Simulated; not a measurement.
# EuCd2Sb2 (P-3m1): notebook, part 2 of 3

Earlier steps stand in the parts before.

**3. Relaxation of cell and atoms, PBEsol, collinear spin, ferromagnetic start, target pressure 2 GPa, at which the enthalpy is minimised**

input.yaml

```yaml
crystal:
  lattice:
    - [4.7439215846, 0.0, 0.0]
    - [-2.3719607923, 4.1083566058, 0.0]
    - [0.0, 0.0, 7.70451817]
  atoms:
    - { symbol: Eu, position: [0.0, 0.0, 0.0], spin: 7.0 }
    - { symbol: Sb, position: [0.3333333333, 0.6666666667, 0.24558791] }
    - { symbol: Sb, position: [0.6666666667, 0.3333333333, 0.75441209] }
    - { symbol: Cd, position: [0.3333333333, 0.6666666667, 0.63469581] }
    - { symbol: Cd, position: [0.6666666667, 0.3333333333, 0.36530419] }
hamiltonian:
  xc: pbesol
  pseudopotentials: { kind: paw }
magnetization:
  spin_polarized: true
kpoints:
  mp_grid: { grid: [7, 7, 4] }
scf:
  occupations: { method: fermi_dirac, width: 0.05 }
output:
  forces: true
  stress: true
  eigenvalues: true
relax:
  f_tol: 0.01
  max_steps: 40
  cell: { stress_tol: 0.05, p_target: 2.0 }
```

Potentials or basis: built-in PAW.

The run is started by

```console
$ dft run input.yaml --threads 2 --pin off --max-ram 5632MiB --backend cpu --events-out ev --progress --plain --runs-dir out
```

Run time: 2.5 min. Hardware: 2 threads of Arm Neoverse V1, shared host; peak memory 0.69 GiB.

The run converged. Its results:

| Item | Value |
| --- | --- |
| Free energy | -37851.1812 eV |
| Relaxed volume | 27.30 Å³/atom |
| Relaxed cell | a = 4.647 Å, b = 4.647 Å, c = 7.301 Å, α = 90.00°, β = 90.00°, γ = 120.00° |
| Space group after relaxing (to 0.05 Å) | P-3m1 (No. 164) |
| Energy change on relaxing (the enthalpy is what falls) | -5.5 meV/atom |
| Ionic steps | 6 |
| Pressure after relaxing | 2.0 GPa |
| Band gap on the k mesh | none (metal or under the smearing width) |
| Net moment | 6.96 μB per cell |
| Absolute moment | 7.12 μB per cell |
| Site moments | Eu +6.80; Sb -0.02; Cd +0.00 μB |

Forces on the atoms (eV/Å):
```
Eu   0.000  0.000  0.000
Sb   0.000  0.000  0.001
Sb   0.000  0.000 -0.001
Cd   0.000  0.000  0.002
Cd   0.000  0.000 -0.002
```

The path:
```
step  energy change (eV)  largest force (eV/Å)  volume (Å³)
   1              0.0000                0.0179       150.16
   2              0.0421                0.1509       132.81
   3             -0.0376                0.0503       137.10
   4             -0.0329                0.0050       136.62
   5             -0.0316                0.0022       136.51
   6             -0.0274                0.0022       136.51
```

Final structure:
```
Eu Sb Cd
1.0
     4.64654    0.00000    0.00000
    -2.32327    4.02402    0.00000
     0.00000    0.00000    7.30108
Eu Sb Cd
1 2 2
Direct
  0.00000 0.00000 0.00000
  0.33333 0.66667 0.23748
  0.66667 0.33333 0.76252
  0.33333 0.66667 0.63759
  0.66667 0.33333 0.36241
```

Levels at points of the mesh, in eV from the Fermi level:
Spin up:
```
            k point  band 44  band 45  band 46  band 47  band 48  band 49  band 50  band 51
 (0.00, 0.00, 0.00)    -0.31     0.00     0.32     0.32     0.46     0.51     1.16     1.21
(0.00, 0.00, -0.50)    -0.31    -0.28    -0.26    -0.05    -0.05     1.13     1.22     1.22
```
Spin down:
```tsv
k point	band 36	band 37	band 38	band 39	band 40	band 41	band 42	band 43	band 44	band 45
(0.00, 0.00, 0.00)	-2.01	-2.01	-0.76	-0.33	-0.33	0.19	0.62	1.69	1.71	1.71
(0.00, 0.00, -0.50)	-2.42	-1.60	-1.60	-1.10	-1.10	-0.18	1.02	1.74	1.74	3.26
```

Caveat: the plane-wave basis is chosen anew once the cell has moved, so the energies of steps on either side of that aren't comparable; spin-orbit coupling is left out, which moves the levels of the heavy elements; a cell with one magnetic atom can't hold antiferromagnetic order, which such compounds often take; without U or exact exchange the f levels are misplaced, which can close gaps and shift moments and volumes; the PAW data sets come from PBE, with cores solved anew for the run's functional, which leaves a small shift of forces and pressure. The state reached can hang on the start; a lower one may exist.

**4. Relaxation of cell and atoms, PBEsol, collinear spin, ferromagnetic start, target pressure 5 GPa, at which the enthalpy is minimised**

Changes to input.yaml since step 3:

```diff
@@ -24,2 +24,6 @@
   eigenvalues: true
+  write_density: true
+  write_potential: true
+  elf: true
+  volumetric_format: npy
 relax:
@@ -27,2 +31,2 @@
   max_steps: 40
-  cell: { stress_tol: 0.05, p_target: 2.0 }
+  cell: { stress_tol: 0.05, p_target: 5.0 }
```

Potentials or basis: built-in PAW.

The run is started by

```console
$ dft run input.yaml --threads 2 --pin off --max-ram 5632MiB --backend cpu --events-out ev --progress --plain --runs-dir out
```

Standard output:

```text
Warning: RAYON_NUM_THREADS=2 ignored (pool sized by the plan → 2); use --threads N
Engine: dft, aarch64-unknown-linux-gnu
Pseudopotentials: kind: paw
Pseudopotential: Eu, paw, valence charge 17, recommended cutoff 420 eV (normal), Eu.paw
Pseudopotential: Sb, paw, valence charge 15, recommended cutoff 420 eV (normal), Sb.paw
Pseudopotential: Cd, paw, valence charge 20, recommended cutoff 420 eV (normal), Cd.paw
Functional definition: PBEsol
  exchange = pbesol_x
  correlation = pbesol_c
Crystal: 5 atoms, lattice volume = 150.159 Å³
Basis set: ecut = 420 eV, 2875 PW (Γ), exchange–correlation on 64×64×108 points (8 copies of the dense FFT grid, shifted against one another)
Bands: 57, of which v1, the nominal top of the filled ones, is band 44 counted from 1 (43 counted from 0)
Symmetry: 12 space group operations
Space group: P-3m1 (ITA 164), of the structure as read, at distance tolerance 5.3e-5 Å
Magnetic group: BNS 164.85 (UNI 1315), of the structure as read, at distance tolerance 5.3e-5 Å
k-points: 28 of 196
Non-local potential: Eu, projectors of the file, l = 0: 3, l = 1: 2, l = 2: 2, l = 3: 3
Non-local potential: Sb, projectors of the file, l = 0: 2, l = 1: 2, l = 2: 2, l = 3: 2
Non-local potential: Cd, projectors of the file, l = 0: 3, l = 1: 2, l = 2: 2, l = 3: 1
PAW form: soft (Blöchl's): semilocal exchange-correlation on the pseudo side does not see the compensation charge
PAW frozen core: Eu, regenerated for the run's functional, and the local potential with it (the file was generated under x = pbe(κ = 0.804, μ = 0.2195149727645171), c = pbe(β = 0.06672455060314922))
PAW frozen core: Sb, regenerated for the run's functional, and the local potential with it (the file was generated under x = pbe(κ = 0.804, μ = 0.2195149727645171), c = pbe(β = 0.06672455060314922))
PAW frozen core: Cd, regenerated for the run's functional, and the local potential with it (the file was generated under x = pbe(κ = 0.804, μ = 0.2195149727645171), c = pbe(β = 0.06672455060314922))
PAW one-centre angular grid: Eu, 590 points (default); XC on 64 Gauss nodes
PAW one-centre angular grid: Sb, 590 points (default); XC on 64 Gauss nodes
PAW one-centre angular grid: Cd, 590 points (default); XC on 64 Gauss nodes
Initial density: superposition of atomic densities (chi_scale 0.1, normalization cell)
Starting moments: Σ|m| = 7 μB on 1 of 5 sites
Initial wavefunctions: pseudopotential atomic-orbital guess
Functional: x = pbesol(κ = 0.804, μ = 0.12345679012345678), c = pbesol(β = 0.046)
SCF iter   1: F=—  HF=-37850.774826 eV  |F-HF|=—  |Δ(HF+E_count)|=         —  Δρ=3.17e-2 (↑3.17e-2 ↓1.78e-2)  dr2=4.50e0  dr2_m=4.93e-1  M=6.961 μB ∫|m|=7.134 μB  β_m=0.30  ethr=3.10e-3  ⟨swp⟩=6.6  Hψ=11438  notcnv=0  defer=3
Mixer restart at iter 1: flushing history
preconditioner: auto → Kerker (q_TF=auto, 2.491 Å⁻¹)  [metal: Δε(μ)=0.024 eV  Ē_g=9.436 eV  σ=0.050 eV  W_gap=0.12  n_scr=36 (ndim 8)  ℏωp=20.6 eV  f_vac=0.035  D(μ)=4.61/eV (n_scr^D=34)]
spin=Collinear: Kerker preconditioning applied to the charge; magnetization (m = ρ↑ − ρ↓) channel mixes plain (no charge-response kernel on spin).
SCF iter   2: F=—  HF=-37850.815924 eV  |F-HF|=—  |Δ(HF+E_count)|=   4.11e-2  Δρ=2.04e-2 (↑2.04e-2 ↓1.25e-2)  dr2=2.54e0  dr2_m=2.05e-1  M=6.946 μB ∫|m|=7.113 μB  β_m=0.53  ethr=3.10e-3  ⟨swp⟩=2.7  Hψ=4760  notcnv=0  defer=187
SCF iter   3: F=—  HF=-37850.985823 eV  |F-HF|=—  |Δ(HF+E_count)|=   1.70e-1  Δρ=1.18e-2 (↑1.18e-2 ↓4.45e-3)  dr2=7.17e-1  dr2_m=4.61e-2  M=6.956 μB ∫|m|=7.143 μB  β_m=0.57  ethr=2.92e-3  ⟨swp⟩=3.5  Hψ=5323  notcnv=0  defer=190
[... 100 lines left out ...]
SCF converged after 12 iterations
Magnetization: 6.9667 μB (46.9834 up, 40.0166 down)
Absolute magnetization: 7.1215 μB (∫|ρ↑−ρ↓|, with the PAW one-centre terms)
Spin contamination: 0.0331 ħ² per cell (⟨S²⟩ above its minimum at these occupations)
Per-site moments (μB) at R_I (Å): [(6.774277411148419, 1.2911562970790755), (-0.02035869951424246, 1.1544276021254967), (-0.020358699514242136, 1.1544276021254967), (0.002186119437680297, 1.1544276021254967), (0.002186119437680392, 1.1544276021254967)]
Free energy (F): -37851.039750 eV
Harris-Foulkes:  -37851.039750 eV  (|F-HF|=7.28e-12)
Internal energy: -37851.028261 eV  (E = F + TS)
E sigma→0 (E₀):  -37851.034005 eV
Entropy (-TS):   -0.011490 eV (-2.298 meV/atom)
Fermi energy:    12.768260 eV
--- Per-component energies (eV) ---
  E_band       = -1119.291243
  E_kinetic    = 1787.623465
  E_local      = -11776.139391  (includes V_loc(G=0)·N_el)
  E_nonlocal   = 1274.460306
  E_hartree    = 5365.857390
  E_xc         = -807.532295
  E_vxc        = -845.412151  (∫ρ·V_xc dr)
  E_paw        = -23313.911084  (= ΣΔE_a)
  E_vpaw       = -2291.538187  (= ΣTr[D̂ρ^β])
  E_aug_tail   = 0.000021  (compensation charges beyond the density's cutoff)
  E_ewald      = -10383.321136
  E_core_change = 1.934465  (= ΣΔE_core)
  E_smearing   = -0.011490  (= −TS)
  E_closure    = -0.000000  (closes the sum)
  Σ components = -37851.039750   (vs F -37851.039750, Δ=0.00e0)
--- Forces (eV/Å), atoms counted from 1 ---
  atom   1  Eu    -0.00000000    -0.00000000     0.00000000
  atom   2  Sb    -0.00000000    -0.00000000    -0.00171311
  atom   3  Sb     0.00000000     0.00000000     0.00171311
  atom   4  Cd    -0.00000000    -0.00000000     0.00336113
  atom   5  Cd     0.00000000     0.00000000    -0.00336113
  max |Σ_I F_I| component: 9.25e-18 eV/Å
--- Stress (GPa, compression-positive) ---
        4.995984      -0.000000       0.000000
       -0.000000       4.995984       0.000000
        0.000000       0.000000       4.994941
  P = ⅓ Tr σ = 4.9956 GPa (49.956 kbar)
--- Band table (eV; the first three rows and the last of 56) ---
  k-point 0 ↑: bands = ["-90.5687", "-90.5681", "-51.6617", "-51.6617", "-51.6579", "-51.6579", "-51.6497", "-51.6455", "-28.6506", "-16.2059", "-16.2059", "-16.2033", "-16.2033", "-16.1809", "-16.1803", "-16.1729", "-16.1729", "-16.1696", "-16.1696", "-7.5550", "-7.4516", "-7.4516", "1.3756", "2.0744", "3.1019", "3.1019", "3.1224", "3.1224", "3.3928", "3.3928", "3.4997", "3.6571", "3.6571", "4.1545", "7.0460", "10.4337", "10.4337", "11.5195", "11.8471", "11.8471", "12.3566", "12.3915", "12.3915", "12.4296", "12.8485", "13.1484", "13.1484", "13.3126", "13.4798", "13.8850", "13.8850", "13.8867", "15.3335", "15.3335", "16.1385", "16.1385", "17.6193"]
  k-point 1 ↑: bands = ["-90.5687", "-90.5681", "-51.6617", "-51.6617", "-51.6579", "-51.6579", "-51.6498", "-51.6455", "-28.6506", "-16.2061", "-16.2061", "-16.2031", "-16.2031", "-16.1808", "-16.1803", "-16.1727", "-16.1727", "-16.1697", "-16.1697", "-7.5556", "-7.4517", "-7.4517", "1.5014", "2.0346", "3.0962", "3.0962", "3.1265", "3.1265", "3.3978", "3.3978", "3.4951", "3.6525", "3.6525", "3.7977", "7.7184", "10.5764", "10.5764", "11.0011", "11.6729", "11.6729", "12.2796", "12.3924", "12.3924", "12.4296", "12.5284", "12.7496", "12.8786", "12.8786", "13.8818", "13.9488", "13.9488", "15.0855", "15.6250", "15.6250", "16.6059", "16.6059", "16.7154"]
  k-point 2 ↑: bands = ["-90.5687", "-90.5681", "-51.6617", "-51.6617", "-51.6579", "-51.6579", "-51.6498", "-51.6455", "-28.6506", "-16.2063", "-16.2063", "-16.2028", "-16.2028", "-16.1807", "-16.1805", "-16.1726", "-16.1726", "-16.1699", "-16.1699", "-7.5561", "-7.4517", "-7.4517", "1.7026", "1.9298", "3.0909", "3.0909", "3.1304", "3.1304", "3.4027", "3.4027", "3.4630", "3.5199", "3.6477", "3.6477", "8.6280", "10.0881", "10.8050", "10.8050", "11.3918", "11.3918", "12.2682", "12.3929", "12.3929", "12.4296", "12.4790", "12.6019", "12.7330", "12.7330", "13.8957", "13.8957", "13.9571", "15.8681", "16.2387", "16.2387", "16.8657", "16.8730", "16.8730"]
  k-point 27 ↓: bands = ["-90.5674", "-90.5673", "-51.6616", "-51.6601", "-51.6593", "-51.6569", "-51.6451", "-51.6444", "-25.6070", "-16.2096", "-16.2088", "-16.2086", "-16.2058", "-16.1849", "-16.1849", "-16.1774", "-16.1768", "-16.1763", "-16.1754", "-5.3432", "-5.2906", "-5.2613", "2.0815", "2.1109", "3.1897", "3.2725", "3.2882", "3.3457", "3.3713", "3.4108", "3.4446", "3.5862", "4.2268", "4.4586", "7.3180", "7.4301", "9.1369", "9.6645", "10.5965", "10.9541", "14.0411", "14.0527", "15.3272", "15.7410", "15.8450", "16.3432", "16.6225", "16.9450", "17.0255", "17.0420", "17.1097", "17.1592", "17.3681", "17.4205", "18.1983", "18.7083", "18.9263"]
--- Relaxed structure (5 steps of the walk, 5 accepted, 1 SCFs on fresh bases) ---
  F+E_penalty+E_count = -37851.03975029 eV   max|allowed force component| = 3.361e-3 eV/Å   (the final SCF, on the basis selected at the relaxed cell)
  cell:  # Å, volume = 129.9078 Å³
    - [4.582186283162182, 8.250916368079234e-33, -6.495589347831461e-17]
    - [-2.291093141581091, 3.968289726091045, 3.247794673915731e-17]
    - [-1.0549370444452136e-16, -1.11668047106098e-33, 7.144289801917459]
  atoms:
    - { symbol: Eu, position: [-7.824096388966992e-35, 2.8400469334230454e-34, 2.2515664674937188e-20] }
    - { symbol: Sb, position: [0.3333333333333333, 0.6666666666666666, 0.23415778644630703] }
    - { symbol: Sb, position: [0.6666666666666666, 0.3333333333333333, 0.765842213553693] }
    - { symbol: Cd, position: [0.3333333333333333, 0.6666666666666666, 0.638059205340632] }
    - { symbol: Cd, position: [0.6666666666666666, 0.3333333333333333, 0.36194079465936807] }
```

Wall time 2.6 min (2 threads of Arm Neoverse V1, shared host); peak memory 0.7 GiB.

What came out:

```
Free energy                                            : -37851.0398 eV
Relaxed volume                                         : 25.98 Å³/atom
Relaxed cell                                           : a = 4.582 Å, b = 4.582 Å, c = 7.144 Å, α = 90.00°, β = 90.00°, γ = 120.00°
Space group after relaxing (to 0.05 Å)                 : P-3m1 (No. 164)
Energy change on relaxing (the enthalpy is what falls) : +22.8 meV/atom
Ionic steps                                            : 6
Pressure after relaxing                                : 5.0 GPa
Largest force after relaxing                           : 0.003 eV/Å
Band gap on the k mesh                                 : none (metal or under the smearing width)
Net moment                                             : 6.97 μB per cell
Absolute moment                                        : 7.12 μB per cell
Site moments                                           : Eu +6.77; Sb -0.02; Cd +0.00 μB
```

Forces on the atoms (eV/Å):
```
Eu   0.000  0.000  0.000
Sb   0.000  0.000 -0.002
Sb   0.000  0.000  0.002
Cd   0.000  0.000  0.003
Cd   0.000  0.000 -0.003
```

Step by step:
```
step  energy change (eV)  largest force (eV/Å)  volume (Å³)
   1              0.0000                0.0179       150.16
   2              0.1104                0.3136       130.73
   3              0.1237                0.1120       129.49
   4              0.1069                0.0158       129.95
   5              0.1081                0.0034       129.91
   6              0.1140                0.0034       129.91
```

Final structure:
```
Eu Sb Cd
1.0
     4.58219    0.00000    0.00000
    -2.29109    3.96829    0.00000
     0.00000    0.00000    7.14429
Eu Sb Cd
1 2 2
Cartesian
  0.0000 0.0000 0.0000
  0.0000 2.6455 1.6729
  2.2911 1.3228 5.4714
  0.0000 2.6455 4.5585
  2.2911 1.3228 2.5858
```

Levels at points of the mesh, in eV from the Fermi level:
Spin up:
```tsv
k point	band 44	band 45	band 46	band 47	band 48	band 49	band 50	band 51
(0.00, 0.00, 0.00)	-0.34	0.08	0.38	0.38	0.54	0.71	1.12	1.12
(0.00, 0.00, -0.50)	-0.34	-0.29	-0.17	-0.04	-0.04	1.13	1.13	1.19
```
Spin down:
```csv
k point,band 38,band 39,band 40,band 41,band 42,band 43
"(0.00, 0.00, 0.00)",-0.80,-0.31,-0.31,0.32,0.81,1.63
"(0.00, 0.00, -0.50)",-1.76,-1.13,-1.13,-0.07,1.02,1.65
```

Caveat: the plane-wave basis is chosen anew once the cell has moved, so the energies of steps on either side of that aren't comparable; spin-orbit coupling is left out, which moves the levels of the heavy elements; a cell with one magnetic atom can't hold antiferromagnetic order, which such compounds often take; without U or exact exchange the f levels are misplaced, which can close gaps and shift moments and volumes; the PAW data sets come from PBE, with cores solved anew for the run's functional, which leaves a small shift of forces and pressure.

[end of part 2 of 3]
